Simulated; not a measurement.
# YbNi2B2C

Method: PBE+U (U_eff = 6 eV on Yb 4f), scalar-relativistic; collinear spin; PAW, 420 eV, Γ-centred 10×10×10 mesh, 0.05 eV Gaussian smearing; PAW files: the program's generated set soft_2.

```xyz
6
Lattice="-1.7928 1.7928 5.1063 1.7928 -1.7928 5.1063 1.7928 1.7928 -5.1063" Properties=species:S:1:pos:R:3 pbc="T T T"
B     0.0000    0.0000    3.6274
B     0.0000    0.0000    6.5852
C     0.0000    0.0000    5.1063
Ni    0.0000    1.7928    2.5532
Ni    1.7928    0.0000    2.5532
Yb    0.0000    0.0000    0.0000
```

The chain of runs began from a structure of the Materials Project database, expanded in volume; all values here are this work's own. Such entries can be computed or ordered models and not known phases.

Magnetic state: non-magnetic, site spin moments none.

The run above is the reference. The same cell was run again with other input settings; several of them aren't fit for production, so the rows show the settings' effect and aren't properties of the material.

```tsv
keys changed	outcome	ΔE (meV/atom)	P (GPa)	gap on the mesh (eV)	cell moment (μB)	largest force component (eV/Å)	SCF iterations	rough core-seconds	new warnings
none (reference)	converged	0.0	0.0	metal	0.00	0.009	–	–	–
scf.initial_density.chi_scale: 0.1; scf.lower_state_search: "off"	converged	0.0	0.0	metal	0.00	0.009	19	80	–
```

ΔE is the energy with the smearing extrapolated to zero. It is left out where the change alters the Hamiltonian or the spin treatment. The varied runs start from atomic densities (corrected by the program's trained start where that serves), with the default search for lower states unless a row changes it.

(1) What happens with these changes: scf.eigensolver.kind: "davidson"; basis.precision: "f64"; basis.ecutwfc: 420 → "300 eV"?

(2) What happens with these changes: scf.mixing.preconditioner: "kerker"; hamiltonian.xc: "pbe" → "r2scan"; kpoints.mp_grid.grid: [10, 10, 10] → [12, 12, 12]?

Answers:

(1) outcome converged, ΔE (meV/atom) 151.8, P (GPa) 1.7, gap on the mesh (eV) metal, cell moment (μB) 0.00, largest force component (eV/Å) 0.024, SCF iterations 21, rough core-seconds 120, new warnings cutoff below recommended.

(2) outcome converged, P (GPa) -3.6, gap on the mesh (eV) metal, cell moment (μB) 0.00, largest force component (eV/Å) 0.022, SCF iterations 23, rough core-seconds 260, new warnings cutoff below recommended.

3 further runs (cut off, refused for memory, with changed atoms or starts, or in doubt) are left out.

Of the reference: No spin–orbit coupling, a notable omission for heavy elements. The run wasn't fully tested for a lower electronic state. A U this large suits oxides and halides; in a less ionic compound it may overlocalise the f shell and swell the cell.

Hardware used for the timed run behind this: 4 threads of Arm Neoverse V2. The host was shared, and the program was a development build.
